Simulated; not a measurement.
ZnGeAs2:

```
As Ge Zn
1.0
    -2.83500    2.83500    5.57500
     2.83500   -2.83500    5.57500
     2.83500    2.83500   -5.57500
As Ge Zn
4 2 2
Direct
  0.13900 0.62500 0.01400
  0.87500 0.86100 0.48600
  0.61100 0.12500 0.98600
  0.37500 0.38900 0.51400
  0.25000 0.75000 0.50000
  0.50000 0.50000 0.00000
  0.75000 0.25000 0.50000
  0.00000 0.00000 0.00000
```

Base run:

| Item | Value |
| --- | --- |
| Program | unnamed code |
| Functional | LDA |
| Potentials or basis | built-in PAW |
| Cutoff | 420 eV (not typed: the program's choice for these potentials) |
| k mesh | 7 × 7 × 7 |
| Occupations | fermi-dirac, width 0.05 eV |
| Spin | no spin polarisation |

Its results: band gap on the k mesh 0.13 eV, direct; pressure -1.6 GPa; largest force 0.881 eV/Å.

Task: The run is repeated on the same cell with these changes: functional from LDA to PBEsol. What comes out?

Result: Band gap on the k mesh 0.27 eV, direct; pressure 0.5 GPa; largest force 0.871 eV/Å.

PBEsol binds less tightly than LDA, so the same cell stands under more pressure.

Caveats: the PAW data sets come from PBE, with cores solved anew for the run's functional, which leaves a small shift of forces and pressure.

Wall times with 8 atoms in the input: PBEsol band structure, 9.5 s; LDA band structure, 15 s. They ran on 4 threads of AMD EPYC 9R45 (Zen 5). This isn't a like-for-like benchmark. The hosts were shared, so the times are rough. The program was a development build.
